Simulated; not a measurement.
The system is CrAgO2.

```
Ag Cr O
1.0
     1.49250    0.86170    6.17000
    -1.49250    0.86170    6.17000
     0.00000   -1.72339    6.17000
Ag Cr O
1 1 2
Direct
  0.00000 0.00000 0.00000
  0.50000 0.50000 0.50000
  0.88810 0.88810 0.88810
  0.11190 0.11190 0.11190
```

Alike in all runs: program unnamed; functional PBE; potentials or basis built-in PAW; cutoff 420 eV (not typed: the program's choice for these potentials); k mesh 10 × 10 × 10; occupations fermi-dirac, width 0.05 eV.

The same cell was started in several ways:

| start | free energy over the lowest (meV/atom) | net moment (μB) | site or absolute moments (μB) | gap |
| --- | --- | --- | --- | --- |
| collinear spin, random start of up to 3.58 μB | 0.0 | 3.00 | Ag +0.02; Cr +2.40; O +0.01 | 0.62 eV |
| no spin polarisation | 321.3 | - | - | none (metal or under the smearing width) |
| collinear spin, ferromagnetic start of up to 3 μB | 0.0 | 3.00 | Ag +0.02; Cr +2.40; O +0.01 | 0.62 eV |

Allowing spin polarisation gains 321 meV/atom. A still lower state may exist.

Caveats: a cell with one magnetic atom can't hold antiferromagnetic order, which such compounds often take (some runs); an odd number of electrons without spin polarisation forces a metal (some runs); a magnetic or distorted state may lie lower (some runs); semilocal functionals often make such compounds metallic where correlation or magnetic order opens a gap, which also shifts bond lengths (some runs).

Time and hardware: 3 timed runs behind this (PBE single point; inputs of 4 atoms) took 8.1 to 27 s of wall time each, on 2 threads of AMD EPYC 7571. Launch command: `dft run input.yaml --threads 2 --pin off --max-ram 5632MiB --backend cpu --events-out ev --progress --plain --runs-dir out`. The hosts were shared, and the program was a development build.
